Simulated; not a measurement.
Crystal: Al2O3.

```xyz
10
Lattice="4.4335 -2.8699 0.0000 4.4335 2.8699 0.0000 -2.1886 0.0000 4.6579" Properties=species:S:1:pos:R:3 pbc="T T T"
Al    6.4838    0.5316    1.9514
Al    0.1946   -0.5316    2.7064
Al    5.3895   -0.5316    4.2804
Al    1.2889    0.5316    0.3775
O     1.7649   -0.6086    1.6533
O     3.8863   -2.6251    1.1645
O     6.0078   -0.6086    0.6756
O     4.9135    0.6086    3.0045
O     2.7921    2.6251    3.4934
O     0.6706    0.6086    3.9822
```

The cell comes from a database or a generator and needn't be the stable form of this composition.

Base run:

```yaml
Program: an electronic-structure code
Functional: PBE
Potentials_or_basis: built-in PAW
Cutoff: 250 eV
Density_cutoff: 1000 eV
k_mesh: 6 × 6 × 6
Occupations: fermi-dirac, width 0.05 eV
Spin: no spin polarisation
```

Its results: band gap on the k mesh 4.41 eV, indirect (least direct gap 4.44 eV); pressure 3.9 GPa; largest force 0.455 eV/Å.

After a change of settings the same cell gave: band gap on the k mesh 4.60 eV, direct; pressure 0.7 GPa; largest force 0.048 eV/Å. Which change was it?
A. functional from PBE to r2SCAN; cutoff from 250 eV to 500 eV (not typed: the program's choice for these potentials)
B. cutoff from 250 eV to 420 eV (not typed: the program's choice for these potentials); k mesh from 6 × 6 × 6 to 3 × 3 × 3
C. functional from PBE to LDA; cutoff from 250 eV to 420 eV (not typed: the program's choice for these potentials)

B.

Caveats: some runs use coarse meshes; the pressure holds a Pulay correction of +69.0 GPa for the finite cutoff (some runs); the cutoff lies under the one recommended for these potentials (some runs); odd divisions of the mesh miss points on the zone boundary, where band edges often lie, so the gap on the mesh can be too wide (some runs).

Wall time of the runs with 10 atoms in the input: PBE single point (2 runs), 0.96 to 2.4 s each; LDA band structure, 16 s; r2SCAN band structure, 26 s. They ran on 4 threads of Arm Neoverse V1. Launch command: `dft run input.yaml --threads 4 --pin off --max-ram 11264MiB --backend cpu --events-out ev --progress --plain --runs-dir out`. This isn't a like-for-like benchmark. The hosts were shared, and the program was a development build.
